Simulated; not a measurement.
Crystal: Cr.

```
CELL_PARAMETERS angstrom
2.71400 0.00000 0.00000
-1.35700 2.35039 0.00000
0.00000 0.00000 4.41000
ATOMIC_POSITIONS crystal
Cr 0.66667 0.33333 0.75000
Cr 0.33333 0.66667 0.25000
```

This isn't the form of Cr at room conditions, which is bcc.

Base run:

```yaml
Program: an electronic-structure code
Functional: PBEsol
Potentials_or_basis: all-electron LAPW, scalar-relativistic
Cutoff: 255 eV (chosen from the basis error)
Basis_error_allowed: 0.001 eV/atom
k_mesh: 11 × 11 × 6
Occupations: fermi-dirac, width 0.05 eV
Spin: collinear spin, ferromagnetic start
Starting_moments: "[3.0, 3.0] μB"
```

Its results: pressure -32.1 GPa; net moment 1.65 μB per cell; site moments Cr +0.79 μB.

Task: The run is repeated on the same cell with these changes: functional from PBEsol to LDA. What comes out?

Result: Pressure -38.3 GPa; net moment 1.10 μB per cell; site moments Cr +0.53 μB.

LDA binds more tightly than PBEsol, so the same cell stands under less pressure.

Caveats: the pressure on the cell as given is tens of GPa.

Wall time of the runs with 2 atoms in the input: LDA band structure, 19 s; PBEsol band structure, 36 s. They ran on 2 threads of Arm Neoverse V2. The times give a sense of scale, and aren't a controlled comparison. The hosts were shared, so the times are rough. The program was a development build.
